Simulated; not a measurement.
Crystal: Na2Te.

```xyz
3
Lattice="0.0000 3.6570 3.6570 3.6570 0.0000 3.6570 3.6570 3.6570 0.0000" Properties=species:S:1:pos:R:3 pbc="T T T"
Te    0.0000    0.0000    0.0000
Na    5.4855    5.4855    5.4855
Na    1.8285    1.8285    1.8285
```

```yaml
Program: an electronic-structure code
Task: single point
Functional: PBE
Potentials_or_basis: built-in PAW
Cutoff: "420 eV (not typed: the program's choice for these potentials)"
k_mesh: 6 × 6 × 6
Occupations: fermi-dirac, width 0.05 eV
Spin: no spin polarisation
```

On this cell: pressure 0.1 GPa; largest force zero by symmetry; band gap on the k mesh 2.05 eV, direct.

The same run follows on a disturbed copy (atoms moved at random, drawn with an rms of 0.05 Å):

```
Te Na
1.0
     0.00000    3.65700    3.65700
     3.65700    0.00000    3.65700
     3.65700    3.65700    0.00000
Te Na
1 2
Cartesian
  0.0102 -0.0340 -0.0139
  5.4848 5.4696 5.4569
  1.7825 1.8122 1.7836
```

Task: What does the disturbed cell give?

Result: The energy moves by +1.1 meV/atom; pressure 0.2 GPa; largest force 0.093 eV/Å; band gap on the k mesh 2.03 eV, direct.

Forces in eV/Å, atoms in the order of the input:
```
Te  -0.072  0.034 -0.048
Na  -0.007 -0.021  0.010
Na   0.079 -0.014  0.038
```

Stress tensor (GPa, compression positive):
```
0.16 0.03 0.01
0.03 0.16 0.09
0.01 0.09 0.16
```

Caveats: spin-orbit coupling is left out, which moves the levels of the heavy elements.

Timing: of two timed runs behind this (PBE single point; inputs of 3 atoms), the shorter took 2 s of wall time and the longer 11 s, on 2 threads of Arm Neoverse V1. Launch command: `dft run input.yaml --threads 2 --pin off --max-ram 5120MiB --backend cpu --events-out ev --progress --plain --runs-dir out`. The hosts were shared, and the program was a development build.
